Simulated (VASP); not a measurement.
Write an ASE script for VASP 6.6.1 that does the following.

- Task: single point
- Functional: PBE
- Potentials or basis: VASP PAW PBE potentials, release 64 (Zn, Co, C)
- Cutoff: 520 eV
- k mesh: 7 × 7 × 7
- Occupations: gaussian, width 0.02 eV
- Spin: collinear spin, ferromagnetic start
- Starting moments: [0.0, 2.0, 2.0, 2.0, 0.0] μB
- Further INCAR settings: ALGO = Normal; EDIFF = 1.00e-06; NBANDS = 34

The structure of ZnCo3C lies in ZnCo3C.xyz:

```xyz
5
Lattice="3.7269543600 0.0000000000 0.0000000000 0.0000000000 3.7269543600 0.0000000000 0.0000000000 0.0000000000 3.7269543600" Properties=species:S:1:pos:R:3 pbc="T T T"
Zn     0.0000000000      0.0000000000      0.0000000000
Co     1.8634771800      0.0000000000      1.8634771800
Co     1.8634771800      1.8634771800      0.0000000000
Co     0.0000000000      1.8634771800      1.8634771800
C      1.8634771800      1.8634771800      1.8634771800
```

The cell comes from a database or a generator and needn't be the stable form of this composition.

The input as run:

run.py

```python
from ase.calculators.vasp import Vasp
from ase.dft.bandgap import bandgap
from ase.io import read

atoms = read('ZnCo3C.xyz')
atoms.set_initial_magnetic_moments([0.0, 2.0, 2.0, 2.0, 0.0])
calc = Vasp(
    directory='calc',
    xc='pbe',
    pp='PBE',
    setups='recommended',
    prec='Accurate',
    encut=520,
    ediff=1e-06,
    ismear=0,
    sigma=0.02,
    lreal=False,
    lasph=True,
    nelm=150,
    algo='Normal',
    isif=2,
    lwave=False,
    lcharg=False,
    ispin=2,
    lorbit=11,
    lmaxmix=4,
    kpts=[7, 7, 7],
    gamma=True,
    nbands=34,
)
atoms.calc = calc

print('energy (eV):', atoms.get_potential_energy())
print('free energy (eV):', atoms.get_potential_energy(force_consistent=True))
print('forces (eV/A):')
print(atoms.get_forces())
print('stress (eV/A^3, Voigt):', atoms.get_stress())
print('Fermi level (eV):', calc.get_fermi_level())
print('moment (muB):', atoms.get_magnetic_moment())
print('site moments (muB):', atoms.get_magnetic_moments())
gap, top, bottom = bandgap(calc)
print('band gap (eV):', gap, 'from (spin, k, band)', top, 'to', bottom)
```

Potentials or basis: VASP PAW PBE potentials, release 64 (Zn, Co, C).

Run with:

```sh
$ python run.py
```

It gave:

- Pressure: 1.0 GPa
- Band gap on the k mesh: none (metal or under the smearing width)
- Net moment: 1.08 μB per cell
- Site moments: Zn -0.03; Co +0.40; C -0.03 μB
- Valence electrons inside the program's atomic spheres: Zn 10.82; Co 8.49; C 2.48

Run time: 41 s on 1 thread of AMD EPYC 9R45 96-Core Processor (Zen 5), with other jobs on the host, peak memory 0.17 GiB.
